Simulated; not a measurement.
**SrCaZnSi₂O₇ — O-17 NMR of the central transition**

Cell: a Materials Project structure (computed, not necessarily an observed phase).

Space group P2_1 (No. 4); a = 5.1333, b = 8.0137, c = 8.0059 Å, β = 90.89°.

```
site  Wyckoff  site symmetry       x       y       z
  Sr       2a              1  0.4922  0.1638  0.9145
  Ca       2a              1  0.4970  0.8273  0.5800
  Zn       2a              1  0.9997  0.5007  0.7480
 Si7       2a              1  0.0603  0.6399  0.3954
 Si9       2a              1  0.0556  0.3605  0.1162
 O11       2a              1  0.7460  0.6430  0.3972
 O13       2a              1  0.7420  0.3608  0.1160
 O15       2a              1  0.2192  0.5836  0.5667
 O17       2a              1  0.1991  0.4201  0.9435
 O19       2a              1  0.7900  0.6896  0.8252
 O21       2a              1  0.7903  0.3125  0.6621
 O23       2a              1  0.8292  0.9981  0.7417
```

One atom of each set is listed.

The numbers come from a DFT calculation (PBE, plane waves and PAW, scalar-relativistic, 420 eV cutoff, Γ-centred 5×3×3 k-points, Fermi–Dirac smearing 0.02 eV).

O-17 has I = 5/2 and Q = -25.58 mb (Pyykkö 2018); at 23.5 T its Larmor frequency is ν₀ = 135.7 MHz. Only the quadrupole interaction is simulated: positions count from each site's isotropic chemical shift, and J coupling is left out, as are shift anisotropy and dipolar coupling, which fast spinning averages.

Q: Simulate the second-order pattern (fast magic-angle spinning, Gaussian broadening 0.07 kHz) of site O23 (2 Si at 1.68 Å, angle 140°; also 1 Ca at 2.53 Å, 1 Sr at 2.60 Å).

A: The calculation gives C_Q = -4.20 MHz and η = 0.36, so ν_Q = 0.630 MHz and the centre of gravity lies at -6.00 ppm (-0.814 kHz).

```
offset (kHz)  height
      -2.088       0
      -2.021       2
      -1.954       7
      -1.886       9
      -1.819       9
      -1.751       9
      -1.684       9
      -1.617      10
      -1.549      10
      -1.482      19
      -1.415      35
      -1.347      41
      -1.280      46
      -1.213      56
      -1.145      87
      -1.078      95
      -1.010      75
      -0.943      67
      -0.876      65
      -0.808      65
      -0.741      66
      -0.674      70
      -0.606      79
      -0.539     100
      -0.472      93
      -0.404      73
      -0.337      63
      -0.269      57
      -0.202      52
      -0.135      35
      -0.067       4
       0.000       0
```

At O23 V_zz runs parallel to the line that joins its two neighbours (within 2°).

The run behind this (24 atoms in its input) took 2.2 min of wall time on one thread of Arm Neoverse V1. The command was `dft run input.yaml --threads 1 --pin off --max-ram 2560MiB --backend cpu --events-out ev --progress --plain --runs-dir out`. The host was shared with other jobs. The program was a development build.
